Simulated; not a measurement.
Runs of the program on CsH. The structure is cubic, space group Pm-3m (No. 221). The conventional cell has a = 3.818 Å, b = 3.818 Å, c = 3.818 Å, α = 90.00°, β = 90.00°, γ = 90.00°. Around Cs (site symmetry m-3m) lie 8 H at 3.31 Å. H (site symmetry m-3m) is surrounded by 8 Cs at 3.31 Å. The cell comes from a database or a generator and needn't be the stable form of this composition.

| task | level | cell | k mesh | cutoff (eV) | points for each segment of the path | gap on the mesh (eV) | pressure (GPa) | relaxed volume (Å³/atom) |
| --- | --- | --- | --- | --- | --- | --- | --- | --- |
| relaxation of cell and atoms | PBEsol+D4 | relaxed | 7 × 7 × 7 | 420 | - | (c) | 0.0 | 24.72 |
| band structure | r2SCAN0 | as given | 4 × 4 × 4 | 500 | 4 | 4.62 | -0.2 | - |
| band structure | PBE0 | as given | 4 × 4 × 4 | 420 | 4 | 4.30 | 0.1 | - |
| band structure | LDA | as given | 4 × 4 × 4 | 420 | 14 | 2.29 | -1.9 | - |
| band structure | r2SCAN | as given | 4 × 4 × 4 | 500 | 14 | 3.18 | 0.0 | - |
| relaxation of cell and atoms | PBEsol+D3(BJ)-ATM | relaxed | 7 × 7 × 7 | 420 | - | 2.90 | 0.0 | (a) |
| relaxation of cell and atoms | PBEsol | relaxed | 7 × 7 × 7 | 420 | - | 3.03 | 0.0 | 25.84 |
| band structure | HSE06 | as given | 4 × 4 × 4 | 420 | 4 | (b) | 0.2 | - |

Alike in all rows: potentials or basis built-in PAW; no spin polarisation; smearing fermi-dirac 0.05 eV.

Problem. Estimate the missing entries.

Solution. (a) 24.28; (b) 3.61; (c) 2.94.

Caveats: spin-orbit coupling is left out, which moves the levels of the heavy elements; the PAW data sets come from PBE, with cores solved anew for the run's functional, which leaves a small shift of forces and pressure; odd divisions of the mesh miss points on the zone boundary, where band edges often lie, so the gap on the mesh can be too wide (some runs); the plane-wave basis is chosen anew once the cell has moved, so the energies of steps on either side of that aren't comparable (some runs); the thresholds are loose for stress (some runs).

A k mesh can miss the band edges, and the runs leave out spin-orbit coupling on Cs.

Timing: 8 timed runs behind this (inputs of 2 atoms) took 1.4 to 78 s of wall time each (median 3.5 s), on 2 threads of Intel Xeon Platinum 8259CL (Skylake/Cascade Lake). Of these: LDA band structure, 1.4 s; r2SCAN band structure, 2.4 s; PBEsol cell relaxation, 3.1 s; HSE06 band structure, 62 s; PBE0 band structure, 65 s; r2SCAN0 band structure, 78 s. Launch command: `dft run input.yaml --threads 2 --pin off --max-ram 5632MiB --backend cpu --events-out ev --progress --plain --runs-dir out`. The times give a sense of scale, and aren't a controlled comparison. The hosts were shared, so the times are rough. The program was a development build.
